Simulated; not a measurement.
**Two-dimensional strain map in Al2O3**

Method: DFT PBEsol, scalar-relativistic, plane waves, PAW. The runs took a 420 eV cutoff, a Γ-centred 9×9×9 mesh and Gaussian smearing (0.05 eV). No spin polarisation. Energies are free energies at this smearing, counted from the undisturbed cell; pressure is positive in compression.

Reference structure (as given, not relaxed at this level; it stands at 2.5 GPa; this form isn't the usual structure):

```
Al O
1.0
     1.50084    0.86651    5.76671
    -1.50084    0.86651    5.76671
     0.00000   -1.73302    5.76671
Al O
2 3
Direct
  0.80706 0.80706 0.80706
  0.30674 0.30674 0.30674
  0.97183 0.97183 0.97183
  0.41788 0.41788 0.41788
  0.19349 0.19349 0.19349
```

The cell is strained by p along both x and y and by q along z, fractional coordinates fixed. Points are written (p, q).

Energy above the undisturbed cell in meV/atom (a dash: not computed):

| p \ q | -0.030 | -0.015 | 0.000 | 0.015 | 0.030 |
| --- | --- | --- | --- | --- | --- |
| -0.030 | 70.6 | 55.0 | 45.7 | ? | 43.7 |
| -0.015 | 32.8 | – | ? | – | 16.4 |
| 0.000 | 13.6 | 3.9 | 0.0 | – | ? |
| 0.030 | 22.3 | – | 19.4 | – | 35.5 |

Q: Fill in the withheld energies.

A: (-0.030, 0.015): 42.1; (-0.015, 0.000): 13.6; (0.000, 0.030): 7.3.

Cost: 13 of the runs behind this (PBEsol single point; inputs of 5 atoms) needed 5.3 to 5.8 s of wall time each (median 5.4 s), on one thread (processor not recorded). The program was a development build.
